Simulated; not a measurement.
Crystal: MnRh.

```
Rh Mn
1.0
     3.04400    0.00000    0.00000
     0.00000    3.04400    0.00000
     0.00000    0.00000    3.04400
Rh Mn
1 1
Direct
  0.50000 0.50000 0.50000
  0.00000 0.00000 0.00000
```

```yaml
Program: an electronic-structure code
Task: relaxation of cell and atoms
Functional: B3LYP
Potentials_or_basis: built-in PAW
Cutoff: "420 eV (not typed: the program's choice for these potentials)"
k_mesh: 5 × 5 × 5
Occupations: fermi-dirac, width 0.05 eV
Spin: collinear spin, ferromagnetic start
Starting_moments: "[0.6, 4.0] μB"
```

At the start: volume 14.10 Å³/atom.

Problem. Where does the relaxation end?

Solution. It ends after 5 steps and the volume is 14.54 Å³/atom (+3.1 %); space group Pm-3m (No. 221, to 0.05 Å); moment 4.00 μB per cell.

Step by step:
| step | energy change (eV) | largest force (eV/Å) | volume (Å³) |
| --- | --- | --- | --- |
| 1 | 0.0000 | 0.0000 | 28.21 |
| 2 | -0.0120 | 0.0000 | 29.27 |
| 3 | -0.0127 | 0.0000 | 29.09 |
| 4 | -0.0127 | 0.0000 | 29.08 |
| 5 | -0.0133 | 0.0000 | 29.08 |

Final structure:
```yaml
crystal:
  lattice:
    - [3.07514, 0.00000, 0.00000]
    - [0.00000, 3.07514, 0.00000]
    - [0.00000, 0.00000, 3.07514]
  atoms:
    - { symbol: Rh, position: [0.50000, 0.50000, 0.50000] }
    - { symbol: Mn, position: [0.00000, 0.00000, 0.00000] }
```

Caveat: the k mesh is coarse (spacing up to 0.41 Å⁻¹), so the values aren't converged, least of all with exact exchange; the magnetic or orbital state may not be the lowest; the plane-wave basis is chosen anew once the cell has moved, so the energies of steps on either side of that aren't comparable; the PAW data sets come from PBE, with cores solved anew for the run's functional, which leaves a small shift of forces and pressure.

Timing: the B3LYP cell relaxation behind this (2 atoms in its input) needed 2 min of wall time on one NVIDIA H100 GPU, with 2 threads of AMD EPYC 7R13 (Zen 3). The host was shared with other jobs. The program was a development build.
